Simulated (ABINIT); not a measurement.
Runs of ABINIT 10.8.3 (patched build) on TlI. Symmetry: Pm-3m, No. 221, cubic system. Conventional cell: a = 4.198 Å, b = 4.198 Å, c = 4.198 Å, α = 90.00°, β = 90.00°, γ = 90.00°. Around Tl (site symmetry m-3m) lie 8 I at 3.64 Å. I (site symmetry m-3m) is surrounded by 8 Tl at 3.64 Å. 

```csv
task,level,potentials or basis,spin,fixed moment (μB),cell,cutoff (eV),smearing,fine-grid cutoff,inner loops (nnsclo),SCF scheme (iscf),mixing weight (diemix),k mesh for the DOS,other keys,gap on the mesh (eV),pressure (GPa)
single point,PBE,JTH PAW PBE v2.0,off,-,as given,463,fermi-dirac 0.05 eV,925.187 eV,-,-,-,-,-,1.60,-
band structure,HCTH407,PseudoDojo NC SR PBE v0.4.1 standard,off,-,as given,952,fixed,-,2,-,-,-,nband = 22; nnsclo = 2,2.08,4.6
single point,PBE,JTH PAW PBE v2.0,off,-,"atoms moved at random, drawn with an rms of 0.05 Å",463,fermi-dirac 0.05 eV,925.187 eV,-,-,-,-,-,1.60,-
electric field gradients,rSCAN,JTH PAW PBE v2.0,"SOC, no magnetisation",-,as given,544,fermi-dirac 0.1 eV,1088.46 eV,-,13,0.1,-,iscf = 13; diemix = 0.1,(a),-
real-space fields,PBE,JTH PAW PBE v2.0 sp,"collinear, ferromagnetic start",0.0,volume scaled by 0.96,408,fixed,816.342 eV,-,-,-,-,-,-,2.3
density of states,PBE+D3,PseudoDojo NC SR PBE v0.4.1 standard,off,-,as given,952,cold-b (ABINIT) 0.05 eV,-,-,-,-,8 × 8 × 8,-,(b),1.2
```

Alike in all rows: k mesh 6 × 6 × 6.

**Question.** Fill in the values left out.

**Answer.** (a) 1.12; (b) 1.62.

Caveats: spin-orbit coupling is left out, which as a rule narrows the gap of such compounds by several tenths of an eV (some runs); the potentials were made for another functional, which shifts forces and pressure (some runs); the PAW data sets were made with another functional, which shifts forces and pressure a little (some runs); this set keeps more shells in the core, which shifts pressures and gaps (some runs); the total moment is fixed, so each spin has its own Fermi level (some runs).

A k mesh can miss the band edges, and rows without SOC leave out spin-orbit coupling on I, Tl.

The runs don't all hold the same shells in valence.

Run times: 6 timed runs behind this (inputs of 2 atoms) took 15 s to 8.3 min of wall time each (median 77 s), on one thread of Arm Neoverse V1. Among them: PBE single point (2 runs), 16 to 74 s each; HCTH407 band structure, 4.3 min. Launch command: `abinit run.abi > log 2>&1`. The times give a sense of scale, and aren't a controlled comparison. The hosts were shared with other jobs, which can slow a run.
